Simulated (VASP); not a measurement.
# C (Fd-3m) in VASP: notebook

One crystal, C, is run at these levels: LDA; tasks: single point.

Program: VASP 6.6.1. These are calculated values, not measurements. Logs are shortened: lines on timing, memory, paths and dates and some standing lists are left out, and cuts for length are marked.

### 1 The undisturbed crystal

Symmetry: Fd-3m, No. 227, cubic system. Conventional cell: a = 3.567 Å, b = 3.567 Å, c = 3.567 Å, α = 90.00°, β = 90.00°, γ = 90.00°. C (site symmetry -43m) has 4 C at 1.54 Å as nearest neighbours.

This isn't the form of C at room conditions, which is graphite.

### 2 Single point, LDA (grid = ENCUT=400 dk=0.9 cell=3x3x2 ISMEAR=0 SIGMA=0.05 LREAL=Auto EDIFF=1e-06)

Input file INCAR:

```
SYSTEM = C
  ALGO = Fast
  EDIFF = 1E-6
  ENCUT = 400
  ISIF = 2
  ISMEAR = 0
  KPAR = 2
  LASPH = .TRUE.
  LCHARG = .FALSE.
  LREAL = Auto
  LWAVE = .FALSE.
  NBANDS = 84
  NCORE = 1
  NELM = 120
  PREC = Accurate
  SIGMA = 0.05
```

Input file KPOINTS:

```
k-points
0
G
  2 2 2
  0 0 0
```

Input file POSCAR:

```
C
1.0
    0.0000000000      5.3501100000      5.3501100000
    5.3501100000      0.0000000000      5.3501100000
    3.5667400000      3.5667400000      0.0000000000
C
36
Direct
    0.2500000000      0.2500000000      0.3750000000
    0.2500000000      0.2500000000      0.8750000000
    0.2500000000      0.5833333333      0.3750000000
    0.2500000000      0.5833333333      0.8750000000
    0.2500000000      0.9166666667      0.3750000000
    0.2500000000      0.9166666667      0.8750000000
    0.5833333333      0.2500000000      0.3750000000
    0.5833333333      0.2500000000      0.8750000000
    0.5833333333      0.5833333333      0.3750000000
    0.5833333333      0.5833333333      0.8750000000
    0.5833333333      0.9166666667      0.3750000000
    0.5833333333      0.9166666667      0.8750000000
    0.9166666667      0.2500000000      0.3750000000
    0.9166666667      0.2500000000      0.8750000000
    0.9166666667      0.5833333333      0.3750000000
    0.9166666667      0.5833333333      0.8750000000
    0.9166666667      0.9166666667      0.3750000000
    0.9166666667      0.9166666667      0.8750000000
    0.1666666667      0.1666666667      0.2500000000
    0.1666666667      0.1666666667      0.7500000000
    0.1666666667      0.5000000000      0.2500000000
    0.1666666667      0.5000000000      0.7500000000
    0.1666666667      0.8333333333      0.2500000000
    0.1666666667      0.8333333333      0.7500000000
    0.5000000000      0.1666666667      0.2500000000
    0.5000000000      0.1666666667      0.7500000000
    0.5000000000      0.5000000000      0.2500000000
    0.5000000000      0.5000000000      0.7500000000
    0.5000000000      0.8333333333      0.2500000000
    0.5000000000      0.8333333333      0.7500000000
    0.8333333333      0.1666666667      0.2500000000
    0.8333333333      0.1666666667      0.7500000000
    0.8333333333      0.5000000000      0.2500000000
    0.8333333333      0.5000000000      0.7500000000
    0.8333333333      0.8333333333      0.2500000000
    0.8333333333      0.8333333333      0.7500000000
```

Potentials or basis: VASP PAW LDA potentials, release 64 (C).

Started as:

```console
$ cat potpaw_LDA.64/C/POTCAR > POTCAR
$ mpirun -np 4 vasp_std > vasp.out
```

OUTCAR:

```text
SYSTEM = C
   EDIFF = 1E-6
   ENCUT = 400
   ISIF = 2
   ISMEAR = 0
   LASPH = .TRUE.
   LREAL = Auto
   NELM = 120
   PREC = Accurate

 Found      6 irreducible k-points:

 Following reciprocal coordinates:
            Coordinates               Weight
  0.000000  0.000000  0.000000      1.000000
  0.500000  0.000000  0.000000      2.000000
  0.500000  0.500000  0.000000      1.000000
  0.000000  0.000000  0.500000      1.000000
  0.500000  0.000000  0.500000      2.000000
  0.500000  0.500000  0.500000      1.000000
   k-points           NKPTS =      6   k-points in BZ     NKDIM =      6   number of bands    NBANDS=     84
   number of dos      NEDOS =    301   number of ions     NIONS =     36
   total plane-waves  NPLWV =  90000
   dimension x,y,z NGX =    50 NGY =   50 NGZ =   36
   dimension x,y,z NGXF=   100 NGYF=  100 NGZF=   72
   ions per type =              36
   NGX,Y,Z   is equivalent  to a cutoff of  10.99, 10.99, 11.86 a.u.
   NGXF,Y,Z  is equivalent  to a cutoff of  21.97, 21.97, 23.73 a.u.
 SYSTEM =  C
   PREC   = accura    normal or accurate (medium, high low for compatibility)
   ISTART =      0    job   : 0-new  1-cont  2-samecut
   ICHARG =      2    charge: 1-file 2-atom 10-const
   ISPIN  =      1    spin polarized calculation?
   LNONCOLLINEAR =      F non collinear calculations
   LSORBIT =      F    spin-orbit coupling
   LASPH  =      T    aspherical Exc in radial PAW
   ENCUT  =  400.0 eV  29.40 Ry    5.42 a.u.  12.34 12.34  8.23*2*pi/ulx,y,z
   NELM   =    120;   NELMIN=  2; NELMDL= -5     # of ELM steps
   EDIFF  = 0.1E-05   stopping-criterion for ELM
   LREAL  =      T    real-space projection
   EDIFFG = 0.1E-04   stopping-criterion for IOM
   NSW    =      0    number of steps for IOM
   IBRION =     -1    ionic relax: 0-MD 1-quasi-New 2-CG
   NFREE  =      0    steps in history (QN), initial steepest desc. (CG)
   ISIF   =      2    stress and relaxation
   ISYM   =      2    0-nonsym 1-usesym 2-fastsym
   POTIM  = 0.5000    time-step for ionic-motion
   TEBEG  =    0.0;   TEEND  =   0.0 temperature during run
   PSTRESS=    0.0 pullay stress
   NELECT =     144.0000    total number of electrons
   NUPDOWN=      -1.0000    fix difference up-down
   EMIN   =  10.00;   EMAX   =-10.00  energy-range for DOS
   EFERMI =   0.00;   METHOD = LEGACY
   ISMEAR =     0;   SIGMA  =   0.05  broadening in eV -4-tet -1-fermi 0-gaus
   EFERMI_NEDOS =   21; number of points for ismear=-14 and -15
   IALGO  =     68    algorithm
   IMIX   =      4    mixing-type and parameters
     AMIX     =   0.40;   BMIX     =  1.00
     AMIX_MAG =   1.60;   BMIX_MAG =  1.00
  volume/ion in A,a.u.               =       5.67        38.28
  Fermi-wavevector in a.u.,A,eV,Ry     =   1.457203  2.753714 28.891161  2.123440
  Thomas-Fermi vector in A             =   2.574032
   LORBIT       =      0    0 simple, 1 ext, 2 COOP (PROOUT), +10 PAW based schemes
   GGA     = CA    functional components
   LHFCALC =     F    Hartree Fock is set to
   AEXX    =    0.0000 exact exchange contribution
   IVDW    =     0    specifies the selected vdW correction
   LEPSILON=     F    determine dielectric tensor
   LRPA    =     F    only Hartree local field effects (RPA)
 non-spin polarized calculation
 RMM-DIIS sequential band-by-band and
 Gauss-broadening in eV      SIGMA  =   0.05
  energy-cutoff  :      400.00
  volume of cell :      204.19
 maximum number of plane-waves:      3722
 NGX is ok and might be reduce to    50
   NGX = 25   NGY = 25   NGZ = 17

 number of electron     144.0000012 magnetization

 Free energy of the ion-electron system (eV)
  ---------------------------------------------------
  ext. energy  EPLUGINS =         0.00000000
  ---------------------------------------------------
  free energy    TOTEN  =      -363.95557783 eV

  energy without entropy =     -363.95557783  energy(sigma->0) =     -363.95557783

 E-fermi :  10.0452     XC(G=0): -13.4983

 val. band max:        9.7517012234   @ k =   0.0000   0.0000   0.0000
 cond. band min:      13.8519111194   @ k =   0.0000   0.0000   0.0000
 fundamental gap:      4.1002098960
 Fermi energy:        10.0452242667

 k-point     1 :       0.0000    0.0000    0.0000
  band No.  band energies     occupation
      1     -11.5948      2.00000
      2      -8.5767      2.00000
      3      -8.5767      2.00000
      4      -8.5767      2.00000
      5      -8.5767      2.00000
      6      -7.5758      2.00000
[... 76 lines left out ...]
     83      16.0107      0.00000
     84      17.8415      0.00000

 k-point     2 :       0.5000    0.0000    0.0000
  band No.  band energies     occupation
      1     -10.8284      2.00000
      2     -10.8284      2.00000
      3      -8.8164      2.00000
      4      -8.8164      2.00000
      5      -6.8989      2.00000
      6      -6.8989      2.00000
[... 76 lines left out ...]
     83      16.7784      0.00000
     84      17.0446      0.00000

 k-point     3 :       0.5000    0.5000    0.0000
  band No.  band energies     occupation
      1     -10.5737      2.00000
      2     -10.5737      2.00000
      3      -9.5658      2.00000
      4      -9.5658      2.00000
      5      -6.8982      2.00000
      6      -6.8982      2.00000
[... 76 lines left out ...]
     83      16.7736      0.00000
     84      16.7766      0.00000

 k-point     4 :       0.0000    0.0000    0.5000
  band No.  band energies     occupation
      1      -9.8799      2.00000
      2      -9.8799      2.00000
      3      -8.8821      2.00000
      4      -8.8821      2.00000
      5      -8.3785      2.00000
      6      -8.3785      2.00000
[... 76 lines left out ...]
     83      16.9496      0.00000
     84      16.9741      0.00000

 k-point     5 :       0.5000    0.0000    0.5000
  band No.  band energies     occupation
      1      -9.8779      2.00000
      2      -9.8779      2.00000
      3      -9.3775      2.00000
      4      -9.3775      2.00000
      5      -8.3889      2.00000
      6      -8.3889      2.00000
[... 76 lines left out ...]
     83      18.2545      0.00000
     84      18.2896      0.00000

 k-point     6 :       0.5000    0.5000    0.5000
  band No.  band energies     occupation
      1     -10.3841      2.00000
      2     -10.3841      2.00000
      3      -7.8933      2.00000
      4      -7.8933      2.00000
      5      -7.8933      2.00000
      6      -7.8933      2.00000
[... 76 lines left out ...]
     83      17.7139      0.00000
     84      17.7807      0.00000

------------------------ aborting loop because EDIFF is reached ----------------------------------------

  FORCE on cell =-STRESS in cart. coord.  units (eV):
  Direction    XX          YY          ZZ          XY          YZ          ZX
  --------------------------------------------------------------------------------------
  -------------------------------------------------------------------------------------
  Total      -19.0981579    -19.0981579    -20.5481452      1.3507596      0.0818130      0.0818130
  in kB     -149.8563641   -149.8563641   -161.2338920     10.5989242      0.6419568      0.6419568
  external PRESSURE =    -153.6488734 kB  Pullay stress =       0.0000000 kB

 VOLUME and BASIS-vectors are now :
 -----------------------------------------------------------------------------
  energy-cutoff  :      400.00
  volume of cell :      204.19
      direct lattice vectors                 reciprocal lattice vectors
     0.000000000  5.350110000  5.350110000    -0.093456022  0.093456022  0.093456022
     5.350110000  0.000000000  5.350110000     0.093456022 -0.093456022  0.093456022
     3.566740000  3.566740000  0.000000000     0.140184034  0.140184034 -0.140184034

 POSITION                                       TOTAL-FORCE (eV/Angst)
 -----------------------------------------------------------------------------------
      2.67505      2.67505      2.67505        -0.003263     -0.003263     -0.015677
      4.45843      4.45843      2.67505        -0.003263     -0.003263     -0.015677
      4.45842      2.67505      4.45842        -0.003263     -0.003263     -0.015677
      6.24179      4.45843      4.45842        -0.003263     -0.003263     -0.015677
      6.24180      2.67505      6.24180        -0.003263     -0.003263     -0.015677
      8.02517      4.45843      6.24180        -0.003263     -0.003263     -0.015677
[... 28 lines left out ...]
      5.35011      5.35011      8.91685         0.003263      0.003263      0.015677
      7.13348      7.13348      8.91685         0.003263      0.003263      0.015677
 -----------------------------------------------------------------------------------
    total drift:                                0.000002      0.000002      0.000003

  FREE ENERGIE OF THE ION-ELECTRON SYSTEM (eV)
  ---------------------------------------------------
  free  energy   TOTEN  =      -363.9555778298 eV

  energy  without entropy=     -363.9555778298  energy(sigma->0) =     -363.95557783
```

It took 1.8 min on 4 MPI ranks of Intel Xeon Platinum 8375C at 2.90GHz (Ice Lake), shared host; peak memory 0.2 GiB.

These settings aren't checked as converged: the numbers below hold their error.

Results:

```
Free energy            : -363.9556 eV
Band gap on the k mesh : 4.10 eV
```

Caveat: the k mesh is coarse (spacing up to 0.76 Å⁻¹), so the values aren't converged; the cutoff is under 1.25 times the usual one of these potentials, so pressure, stress and relaxed cells hold a basis-set (Pulay) error; the result breaks the symmetry of the cell; the run breaks the cell's symmetry a little.

### 3 Single point, LDA (grid = ENCUT=280 dk=0.45 cell=3x3x2 ISMEAR=0 SIGMA=0.05 LREAL=Auto EDIFF=1e-06)

INCAR: that of step 2 with these lines changed.

```diff
@@ -3,3 +3,3 @@
   EDIFF = 1E-6
-  ENCUT = 400
+  ENCUT = 280
   ISIF = 2
```

Input file KPOINTS:

```
k-points
0
G
  3 3 4
  0 0 0
```

POSCAR is that of step 2.

Potentials or basis: VASP PAW LDA potentials, release 64 (C).

Started as:

```console
$ cat potpaw_LDA.64/C/POTCAR > POTCAR
$ mpirun -np 4 vasp_std > vasp.out
```

It took 2 min on 4 MPI ranks of Intel Xeon Platinum 8375C at 2.90GHz (Ice Lake), shared host; peak memory 0.17 GiB.

The run converged, but a check on its numbers failed (symmetry, net force, bounds or a known fault of this set-up), so they aren't taken as properties of the crystal.

Caveat: the cutoff lies under the usual one of these potentials, so the numbers hold a large basis-set error; the pressure on the cell as given is tens of GPa; an odd mesh through Γ misses points on the zone boundary, where band edges often lie; the run breaks the cell's symmetry a little.

### 4 Single point, LDA (grid = ENCUT=400 dk=0.45 cell=3x3x2 ISMEAR=0 SIGMA=0.05 LREAL=Auto EDIFF=1e-06)

INCAR: that of step 3 with these lines changed.

```diff
@@ -3,3 +3,3 @@
   EDIFF = 1E-6
-  ENCUT = 280
+  ENCUT = 400
   ISIF = 2
```

KPOINTS is that of step 3.

POSCAR is that of step 3.

Potentials or basis: VASP PAW LDA potentials, release 64 (C).

Started as:

```console
$ cat potpaw_LDA.64/C/POTCAR > POTCAR
$ mpirun -np 4 vasp_std > vasp.out
```

OUTCAR:

```text
SYSTEM = C
   EDIFF = 1E-6
   ENCUT = 400
   ISIF = 2
   ISMEAR = 0
   LASPH = .TRUE.
   LREAL = Auto
   NELM = 120
   PREC = Accurate

 Found     14 irreducible k-points:

 Following reciprocal coordinates:
            Coordinates               Weight
  0.000000  0.000000  0.000000      1.000000
  0.333333  0.000000  0.000000      4.000000
  0.333333  0.333333  0.000000      2.000000
 -0.333333  0.333333  0.000000      2.000000
  0.000000  0.000000  0.250000      2.000000
  0.333333  0.000000  0.250000      4.000000
   k-points           NKPTS =     14   k-points in BZ     NKDIM =     14   number of bands    NBANDS=     84
[... 605 lines left out ...]
  Total      -19.7231505    -19.7231505    -19.7437315      0.0313189     -0.0028691     -0.0028691
  in kB     -154.7604561   -154.7604561   -154.9219476      0.2457481     -0.0225129     -0.0225129
  external PRESSURE =    -154.8142866 kB  Pullay stress =       0.0000000 kB

 VOLUME and BASIS-vectors are now :
 -----------------------------------------------------------------------------
  energy-cutoff  :      400.00
  volume of cell :      204.19
      direct lattice vectors                 reciprocal lattice vectors
     0.000000000  5.350110000  5.350110000    -0.093456022  0.093456022  0.093456022
     5.350110000  0.000000000  5.350110000     0.093456022 -0.093456022  0.093456022
     3.566740000  3.566740000  0.000000000     0.140184034  0.140184034 -0.140184034

 POSITION                                       TOTAL-FORCE (eV/Angst)
 -----------------------------------------------------------------------------------
      2.67505      2.67505      2.67505        -0.000186     -0.000186      0.000015
      4.45843      4.45843      2.67505        -0.000186     -0.000186      0.000015
      4.45842      2.67505      4.45842        -0.000186     -0.000186      0.000015
      6.24179      4.45843      4.45842        -0.000186     -0.000186      0.000015
      6.24180      2.67505      6.24180        -0.000186     -0.000186      0.000015
      8.02517      4.45843      6.24180        -0.000186     -0.000186      0.000015
[... 28 lines left out ...]
      5.35011      5.35011      8.91685         0.000186      0.000186     -0.000015
      7.13348      7.13348      8.91685         0.000186      0.000186     -0.000015
 -----------------------------------------------------------------------------------
    total drift:                                0.000002      0.000002      0.000003

  FREE ENERGIE OF THE ION-ELECTRON SYSTEM (eV)
  ---------------------------------------------------
  free  energy   TOTEN  =      -364.4488520841 eV

  energy  without entropy=     -364.4488520841  energy(sigma->0) =     -364.44885208
```

OSZICAR:

```text
N       E                     dE             d eps       ncg     rms          rms(c)
DAV:   1     0.399029106270E+03    0.39903E+03   -0.66541E+04  2352   0.136E+03
DAV:   2    -0.346081113530E+03   -0.74511E+03   -0.72084E+03  2936   0.283E+02
DAV:   3    -0.377919170000E+03   -0.31838E+02   -0.31637E+02  2696   0.624E+01
DAV:   4    -0.378694233052E+03   -0.77506E+00   -0.77289E+00  2792   0.975E+00
DAV:   5    -0.378712228737E+03   -0.17996E-01   -0.17976E-01  2688   0.150E+00    0.244E+01
RMM:   6    -0.368113266000E+03    0.10599E+02   -0.74474E+00  2408   0.895E+00    0.143E+01
RMM:   7    -0.364399053226E+03    0.37142E+01   -0.12558E+01  2532   0.119E+01    0.289E+00
RMM:   8    -0.364446510367E+03   -0.47457E-01   -0.81527E-01  2567   0.362E+00    0.841E-01
RMM:   9    -0.364445853920E+03    0.65645E-03   -0.23917E-01  2671   0.162E+00    0.277E-01
RMM:  10    -0.364447963017E+03   -0.21091E-02   -0.39278E-02  2663   0.706E-01    0.140E-01
RMM:  11    -0.364448630496E+03   -0.66748E-03   -0.14262E-02  2780   0.350E-01    0.284E-02
RMM:  12    -0.364448785650E+03   -0.15515E-03   -0.17872E-03  2743   0.147E-01    0.125E-02
RMM:  13    -0.364448840224E+03   -0.54575E-04   -0.52476E-04  2688   0.667E-02    0.101E-02
RMM:  14    -0.364448849619E+03   -0.93944E-05   -0.99606E-05  2689   0.303E-02    0.418E-03
RMM:  15    -0.364448851699E+03   -0.20800E-05   -0.23329E-05  2325   0.134E-02    0.238E-03
RMM:  16    -0.364448852084E+03   -0.38532E-06   -0.48202E-06  1923   0.635E-03
   1 F= -.36444885E+03 E0= -.36444885E+03  d E =-.643909E-17
```

stdout:

```text
POSCAR found type information on POSCAR C
 POSCAR found :  1 types and      36 ions
 scaLAPACK will be used
 LDA part: xc-table for (Slater(with rela. corr.)+CA(PZ))
 , standard interpolation
 POSCAR, INCAR and KPOINTS ok, starting setup
 FFT: planning ... GRIDC
 FFT: planning ... GRID_SOFT
 FFT: planning ... GRID
 WAVECAR not read
 entering main loop
```

Run time: 3.3 min. Hardware: 4 MPI ranks of Intel Xeon Platinum 8375C at 2.90GHz (Ice Lake), shared host; peak memory 0.22 GiB.

The run converged, but some of its settings lie outside the range that counts as converged, so its numbers aren't taken as properties of the crystal.

Results:

| Item | Value |
| --- | --- |
| Free energy | -364.4489 eV |
| Band gap on the k mesh | 4.11 eV |

Caveat: the cutoff is under 1.25 times the usual one of these potentials, so pressure, stress and relaxed cells hold a basis-set (Pulay) error; an odd mesh through Γ misses points on the zone boundary, where band edges often lie.

(Continued in part 2 of 2.)
